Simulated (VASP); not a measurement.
# CoO2 (P-3m1) in VASP: equation of state, part 2 of 2

VASP 6.6.1. Earlier steps stand in the parts before.

## Step 3: Equation of state, PBE, collinear spin, ferromagnetic start, 9.35 Å³/atom (volume scaled by 0.96)

File INCAR:

```
SYSTEM = CoO2
PREC = Accurate ; ENCUT = 520
EDIFF = 1E-7 ; ISMEAR = -1
SIGMA = 0.05 ; LREAL = .False.
LASPH = .True. ; NELM = 120
ALGO = Normal ; ISIF = 2
LWAVE = .False. ; LCHARG = .False.
ISPIN = 2 ; MAGMOM = 2 0 0
LORBIT = 11 ; LMAXMIX = 4
GGA = PE ; NBANDS = 22
```

File KPOINTS:

```
Automatic mesh
0
Gamma
  11 11 6
  0 0 0
```

File POSCAR:

```
CoO2
1.0
    2.7826764077      0.0000000000      0.0000000000
   -1.3913382039      2.4098684596      0.0000000000
    0.0000000000      0.0000000000      4.1829916235
Co O
1 2
Direct
    0.0000000000      0.0000000000      0.0000000000
    0.6666666667      0.3333333333      0.8000000000
    0.3333333333      0.6666666667      0.2000000000
```

Potentials or basis: VASP PAW PBE potentials, release 64 (Co, O).

Command:

```sh
$ cat potpaw_PBE.64/Co/POTCAR potpaw_PBE.64/O/POTCAR > POTCAR
$ mpirun -np 1 vasp_std > vasp.out
```

OUTCAR:

```text
SYSTEM = CoO2
   PREC = Accurate
   ENCUT = 520
   EDIFF = 1E-7
   ISMEAR = -1
   LREAL = .False.
   LASPH = .True.
   NELM = 120
   ISIF = 2
   ISPIN = 2
   LORBIT = 11
   GGA = PE

 Found     84 irreducible k-points:

 Following reciprocal coordinates:
            Coordinates               Weight
  0.000000  0.000000  0.000000      1.000000
  0.090909  0.000000  0.000000      6.000000
  0.181818 -0.000000  0.000000      6.000000
  0.272727 -0.000000  0.000000      6.000000
  0.363636 -0.000000  0.000000      6.000000
  0.454545 -0.000000  0.000000      6.000000
   k-points           NKPTS =     84   k-points in BZ     NKDIM =     84   number of bands    NBANDS=     22
   number of dos      NEDOS =    301   number of ions     NIONS =      3
   total plane-waves  NPLWV =  18432
   dimension x,y,z NGX =    24 NGY =   24 NGZ =   32
   dimension x,y,z NGXF=    48 NGYF=   48 NGZF=   64
   ions per type =               1   2
   NGX,Y,Z   is equivalent  to a cutoff of  14.34, 14.34, 12.72 a.u.
   NGXF,Y,Z  is equivalent  to a cutoff of  28.68, 28.68, 25.44 a.u.
 SYSTEM =  CoO2
   PREC   = accura    normal or accurate (medium, high low for compatibility)
   ISTART =      0    job   : 0-new  1-cont  2-samecut
   ICHARG =      2    charge: 1-file 2-atom 10-const
   ISPIN  =      2    spin polarized calculation?
   LNONCOLLINEAR =      F non collinear calculations
   LSORBIT =      F    spin-orbit coupling
   LASPH  =      T    aspherical Exc in radial PAW
   ENCUT  =  520.0 eV  38.22 Ry    6.18 a.u.   5.17  5.17  7.78*2*pi/ulx,y,z
   NELM   =    120;   NELMIN=  2; NELMDL= -5     # of ELM steps
   EDIFF  = 0.1E-06   stopping-criterion for ELM
   LREAL  =      F    real-space projection
   EDIFFG = 0.1E-05   stopping-criterion for IOM
   NSW    =      0    number of steps for IOM
   IBRION =     -1    ionic relax: 0-MD 1-quasi-New 2-CG
   NFREE  =      0    steps in history (QN), initial steepest desc. (CG)
   ISIF   =      2    stress and relaxation
   ISYM   =      2    0-nonsym 1-usesym 2-fastsym
   POTIM  = 0.5000    time-step for ionic-motion
   TEBEG  =    0.0;   TEEND  =   0.0 temperature during run
   PSTRESS=    0.0 pullay stress
   NELECT =      21.0000    total number of electrons
   NUPDOWN=      -1.0000    fix difference up-down
   EMIN   =  10.00;   EMAX   =-10.00  energy-range for DOS
   EFERMI =   0.00;   METHOD = LEGACY
   ISMEAR =    -1;   SIGMA  =   0.05  broadening in eV -4-tet -1-fermi 0-gaus
   EFERMI_NEDOS =   21; number of points for ismear=-14 and -15
   IALGO  =     38    algorithm
   IMIX   =      4    mixing-type and parameters
[... 29 lines left out ...]

 E-fermi :   4.5483     XC(G=0): -11.4766

 val. band max:        4.5456771165   @ k =   0.2727   0.0909   0.5000
 cond. band min:       4.5522154575   @ k =   0.0000   0.3636   0.1667
 fundamental gap:      0.0065383410
 Fermi energy:         4.5482757181

 spin component 1

 k-point     1 :       0.0000    0.0000    0.0000
  band No.  band energies     occupation
      1     -16.1861      1.00000
      2     -12.8282      1.00000
      3      -2.0002      1.00000
      4      -1.9866      1.00000
      5      -1.9866      1.00000
      6       2.5511      1.00000
[... 139 lines left out ...]
     21      29.1900      0.00000
     22      34.2211      0.00000

 [... further k-points ...]

 spin component 2

 k-point     1 :       0.0000    0.0000    0.0000
  band No.  band energies     occupation
      1     -16.0680      1.00000
      2     -12.6909      1.00000
      3      -1.8210      1.00000
      4      -1.8210      1.00000
      5      -1.7799      1.00000
      6       3.1165      1.00000
[... 139 lines left out ...]
     21      29.2849      0.00000
     22      34.3060      0.00000

 [... further k-points ...]
[... 5 lines left out ...]
  --------------------------------------------------------------------------------------
  -------------------------------------------------------------------------------------
  Total        4.5387427      4.5387427      4.0613132     -0.0000000      0.0000000      0.0000000
  in kB      259.2406539    259.2406539    231.9711756     -0.0000000      0.0000000      0.0000000
  external PRESSURE =     250.1508278 kB  Pullay stress =       0.0000000 kB

 VOLUME and BASIS-vectors are now :
 -----------------------------------------------------------------------------
  energy-cutoff  :      520.00
  volume of cell :       28.05
      direct lattice vectors                 reciprocal lattice vectors
     2.782676408  0.000000000  0.000000000     0.359366255  0.207480204  0.000000000
    -1.391338204  2.409868460  0.000000000     0.000000000  0.414960408  0.000000000
     0.000000000  0.000000000  4.182991624     0.000000000  0.000000000  0.239063352

 POSITION                                       TOTAL-FORCE (eV/Angst)
 -----------------------------------------------------------------------------------
      0.00000      0.00000      0.00000        -0.000000     -0.000000     -0.000000
      1.39134      0.80329      3.34639         0.000000      0.000000     -2.114619
     -0.00000      1.60658      0.83660        -0.000000     -0.000000      2.114619
 -----------------------------------------------------------------------------------
    total drift:                                0.000000     -0.000000     -0.000000

  FREE ENERGIE OF THE ION-ELECTRON SYSTEM (eV)
  ---------------------------------------------------
  free  energy   TOTEN  =       -19.2766466782 eV

  energy  without entropy=      -19.2569518325  energy(sigma->0) =      -19.26679926

 total charge

# of ion       s       p       d       tot
------------------------------------------
    1        0.524   0.894   7.340   8.758
    2        1.588   3.416   0.000   5.004
    3        1.588   3.416   0.000   5.004
--------------------------------------------------
tot          3.701   7.726   7.340  18.766

 magnetization (x)

# of ion       s       p       d       tot
------------------------------------------
    1        0.004   0.016   0.406   0.426
    2        0.002   0.073   0.000   0.075
    3        0.002   0.073   0.000   0.075
--------------------------------------------------
tot          0.008   0.161   0.406   0.575
```

OSZICAR:

```text
N       E                     dE             d eps       ncg     rms          rms(c)
DAV:   1     0.146613700507E+03    0.14661E+03   -0.10002E+04  7648   0.108E+03
DAV:   2    -0.153726839248E+02   -0.16199E+03   -0.14747E+03  8070   0.280E+02
DAV:   3    -0.264098161049E+02   -0.11037E+02   -0.10881E+02  8640   0.784E+01
DAV:   4    -0.265540821165E+02   -0.14427E+00   -0.14413E+00  8408   0.879E+00
DAV:   5    -0.265581844158E+02   -0.41023E-02   -0.41020E-02  9052   0.144E+00    0.315E+01
DAV:   6    -0.323163320597E+02   -0.57581E+01   -0.33051E+01  9604   0.118E+02    0.448E+01
DAV:   7    -0.194131066626E+02    0.12903E+02   -0.20888E+01  9114   0.108E+02    0.753E+00
DAV:   8    -0.192870826974E+02    0.12602E+00   -0.15523E+00 10616   0.184E+01    0.267E+00
DAV:   9    -0.192799539508E+02    0.71287E-02   -0.15773E-01  9944   0.624E+00    0.152E+00
DAV:  10    -0.192767200517E+02    0.32339E-02   -0.10063E-02  9358   0.134E+00    0.447E-01
DAV:  11    -0.192766368606E+02    0.83191E-04   -0.14455E-03 10518   0.623E-01    0.179E-01
DAV:  12    -0.192766212321E+02    0.15629E-04   -0.67410E-04  9522   0.465E-01    0.614E-02
DAV:  13    -0.192766366437E+02   -0.15412E-04   -0.44966E-05  9182   0.104E-01    0.384E-02
DAV:  14    -0.192766463222E+02   -0.96785E-05   -0.10721E-05  8250   0.355E-02    0.116E-02
DAV:  15    -0.192766467737E+02   -0.45146E-06   -0.23709E-06  8486   0.298E-02    0.466E-03
DAV:  16    -0.192766466782E+02    0.95533E-07   -0.49395E-07  8446   0.126E-02
   1 F= -.19276647E+02 E0= -.19266799E+02  d E =-.196948E-01  mag=     0.5945
```

stdout:

```text
POSCAR found type information on POSCAR CoO
 POSCAR found :  2 types and       3 ions
 scaLAPACK will be used
 LDA part: xc-table for (Slater+PW92), standard interpolation
 POSCAR, INCAR and KPOINTS ok, starting setup
 FFT: planning ... GRIDC
 FFT: planning ... GRID_SOFT
 FFT: planning ... GRID
 WAVECAR not read
 entering main loop
```

Wall time 66 s (1 thread of Intel Xeon Platinum 8488C (Sapphire Rapids), shared host); peak memory 0.21 GiB.

What came out:

- Free energy: -19.2766 eV
- Pressure: 25.0 GPa
- Largest force: 2.115 eV/Å
- Band gap on the k mesh: none (metal or under the smearing width)
- Net moment: 0.59 μB per cell
- Site moments: Co +0.43; O +0.07 μB
- Valence electrons inside the program's atomic spheres: Co 8.76; O 5.00

Caveat: a cell with one magnetic atom can't hold antiferromagnetic order, which such compounds often take; semilocal functionals often make such compounds metallic where correlation or magnetic order opens a gap, which also shifts bond lengths; forces of over 1 eV/Å show positions far from the minimum, so gaps and moduli don't describe the material at rest.

## Step 4: Equation of state, PBE, collinear spin, ferromagnetic start, 9.55 Å³/atom (volume scaled by 0.98)

File INCAR:

```
PREC = Accurate
ENCUT = 520
EDIFF = 1E-7
ISMEAR = -1
SIGMA = 0.05
LREAL = False
LASPH = True
NELM = 150
ALGO = Normal
ISIF = 2
LWAVE = False
LCHARG = False
ISPIN = 2
MAGMOM = 2 0 0
LORBIT = 11
LMAXMIX = 4
GGA = PE
NBANDS = 22
```

File KPOINTS:

```
Automatic mesh
0
Gamma
  11 11 6
```

File POSCAR:

```
CoO2
1.0
    2.8018678859      0.0000000000      0.0000000000
   -1.4009339430      2.4264887673      0.0000000000
    0.0000000000      0.0000000000      4.2118407532
Co O
1 2
Direct
    0.0000000000      0.0000000000      0.0000000000
    0.6666666667      0.3333333333      0.8000000000
    0.3333333333      0.6666666667      0.2000000000
```

Command:

```sh
$ cat potpaw_PBE.64/Co/POTCAR potpaw_PBE.64/O/POTCAR > POTCAR
$ mpirun -np 1 vasp_std > vasp.out
```

Run time: 63 s. Hardware: 1 thread of Intel Xeon Platinum 8488C (Sapphire Rapids), shared host; peak memory 0.22 GiB.

Results (log left out):

```
Free energy                                           : -19.3576 eV
Pressure                                              : 19.0 GPa
Largest force                                         : 1.747 eV/Å
Band gap on the k mesh                                : none (metal or under the smearing width)
Net moment                                            : 0.63 μB per cell
Site moments                                          : Co +0.45; O +0.08 μB
Valence electrons inside the program's atomic spheres : Co 8.68; O 4.99
```

Caveat: a cell with one magnetic atom can't hold antiferromagnetic order, which such compounds often take; semilocal functionals often make such compounds metallic where correlation or magnetic order opens a gap, which also shifts bond lengths; forces of over 1 eV/Å show positions far from the minimum, so gaps and moduli don't describe the material at rest.

## Step 5: Equation of state, PBE, collinear spin, ferromagnetic start, 9.93 Å³/atom (volume scaled by 1.02)

File INCAR:

```
SYSTEM = CoO2
PREC = Accurate ; ENCUT = 520
EDIFF = 1E-7 ; ISMEAR = -1
SIGMA = 0.05 ; LREAL = .FALSE.
LASPH = .TRUE. ; NELM = 120
ALGO = Normal ; ISIF = 2
LWAVE = .FALSE. ; LCHARG = .FALSE.
ISPIN = 2 ; MAGMOM = 2 0 0
LORBIT = 11 ; LMAXMIX = 4
GGA = PE ; NBANDS = 22
```

File KPOINTS:

```
regular mesh
0
G
  11 11 6
  0 0 0
```

File POSCAR:

```
CoO2
1.0
    2.8394813391      0.0000000000      0.0000000000
   -1.4197406696      2.4590629733      0.0000000000
    0.0000000000      0.0000000000      4.2683822753
Co O
1 2
Direct
    0.0000000000      0.0000000000      0.0000000000
    0.6666666667      0.3333333333      0.8000000000
    0.3333333333      0.6666666667      0.2000000000
```

Command:

```sh
$ cat potpaw_PBE.64/Co/POTCAR potpaw_PBE.64/O/POTCAR > POTCAR
$ mpirun -np 1 vasp_std > vasp.out
```

It took 82 s on 1 thread of Intel Xeon Platinum 8488C (Sapphire Rapids), shared host; peak memory 0.21 GiB.

The run converged. Its results:

| Property | Result |
| --- | --- |
| Free energy | -19.4589 eV |
| Pressure | 8.6 GPa |
| Largest force | 1.096 eV/Å |
| Band gap on the k mesh | none (metal or under the smearing width) |
| Net moment | 0.69 μB per cell |
| Site moments | Co +0.51; O +0.08 μB |
| Valence electrons inside the program's atomic spheres | Co 8.54; O 4.96 |

Caveat: a cell with one magnetic atom can't hold antiferromagnetic order, which such compounds often take; semilocal functionals often make such compounds metallic where correlation or magnetic order opens a gap, which also shifts bond lengths; forces of over 1 eV/Å show positions far from the minimum, so gaps and moduli don't describe the material at rest.

## Step 6: Equation of state, PBE, collinear spin, ferromagnetic start, 10.13 Å³/atom (volume scaled by 1.04)

File INCAR:

```
PREC = Accurate
ENCUT = 520
EDIFF = 1E-7
ISMEAR = -1
SIGMA = 0.05
LREAL = F
LASPH = T
NELM = 120
ALGO = Normal
ISIF = 2
LWAVE = F
LCHARG = F
ISPIN = 2
MAGMOM = 2 0 0
LORBIT = 11
LMAXMIX = 4
GGA = PE
NBANDS = 22
```

File KPOINTS:

```
regular mesh
0
Gamma
  11 11 6
```

File POSCAR:

```
CoO2
1.0
    2.8579200463      0.0000000000      0.0000000000
   -1.4289600231      2.4750313621      0.0000000000
    0.0000000000      0.0000000000      4.2960998200
Co O
1 2
Direct
    0.0000000000      0.0000000000      0.0000000000
    0.6666666667      0.3333333333      0.8000000000
    0.3333333333      0.6666666667      0.2000000000
```

Potentials or basis: VASP PAW PBE potentials, release 64 (Co, O).

Command:

```sh
$ cat potpaw_PBE.64/Co/POTCAR potpaw_PBE.64/O/POTCAR > POTCAR
$ mpirun -np 1 vasp_std > vasp.out
```

Run time: 97 s. Hardware: 1 thread of Intel Xeon Platinum 8488C (Sapphire Rapids), shared host; peak memory 0.22 GiB.

It converged, with:

- Free energy: -19.4832 eV
- Pressure: 4.3 GPa
- Largest force: 0.810 eV/Å
- Band gap on the k mesh: none (metal or under the smearing width)
- Net moment: 0.73 μB per cell
- Site moments: Co +0.53; O +0.08 μB
- Valence electrons inside the program's atomic spheres: Co 8.48; O 4.95

Caveat: a cell with one magnetic atom can't hold antiferromagnetic order, which such compounds often take; semilocal functionals often make such compounds metallic where correlation or magnetic order opens a gap, which also shifts bond lengths.

## Step 7: Equation of state, PBE, collinear spin, ferromagnetic start, 10.32 Å³/atom (volume scaled by 1.06)

File INCAR:

```
SYSTEM = CoO2
ALGO = Normal
EDIFF = 1E-7
ENCUT = 520
GGA = PE
ISIF = 2
ISMEAR = -1
ISPIN = 2
LASPH = .TRUE.
LCHARG = .FALSE.
LMAXMIX = 4
LORBIT = 11
LREAL = .FALSE.
LWAVE = .FALSE.
MAGMOM = 2 0 0
NBANDS = 22
NELM = 100
PREC = Accurate
SIGMA = 0.05
```

File KPOINTS:

```
k-points
0
G
  11 11 6
  0 0 0
```

File POSCAR:

```
CoO2
1.0
    2.8761238495      0.0000000000      0.0000000000
   -1.4380619247      2.4907963181      0.0000000000
    0.0000000000      0.0000000000      4.3234642509
Co O
1 2
Direct
    0.0000000000      0.0000000000      0.0000000000
    0.6666666667      0.3333333333      0.8000000000
    0.3333333333      0.6666666667      0.2000000000
```

Command:

```sh
$ cat potpaw_PBE.64/Co/POTCAR potpaw_PBE.64/O/POTCAR > POTCAR
$ mpirun -np 1 vasp_std > vasp.out
```

Run time: 82 s. Hardware: 1 thread of Intel Xeon Platinum 8488C (Sapphire Rapids), shared host; peak memory 0.22 GiB.

Results (log left out):

- Free energy: -19.4923 eV
- Pressure: 0.4 GPa
- Largest force: 0.547 eV/Å
- Band gap on the k mesh: none (metal or under the smearing width)
- Net moment: 0.76 μB per cell
- Site moments: Co +0.56; O +0.09 μB
- Valence electrons inside the program's atomic spheres: Co 8.42; O 4.94

Caveat: a cell with one magnetic atom can't hold antiferromagnetic order, which such compounds often take; semilocal functionals often make such compounds metallic where correlation or magnetic order opens a gap, which also shifts bond lengths.

## Step 8: Equation of state, PBE, collinear spin, ferromagnetic start

Potentials or basis: VASP PAW PBE potentials, release 64 (Co, O).

This step only gathers the single runs of the series.

Results:

* Equilibrium volume: 10.35 Å³/atom (rough: see the caveat)
* Bulk modulus at fixed shape and positions: 196 GPa (rough)

Energy against volume, from the lowest point:
```
volume (Å³/atom)  energy (meV/atom)
           9.155             106.66
           9.350              71.87
           9.545              44.89
           9.740              24.86
           9.935              11.13
          10.129               3.03
          10.324               0.00
```

Caveat: the minimum lies near or beyond the end of the volumes run; the cell was scaled at fixed shape and fractional positions, which overstates the stiffness of a crystal with free parameters, most of all of layers and chains.
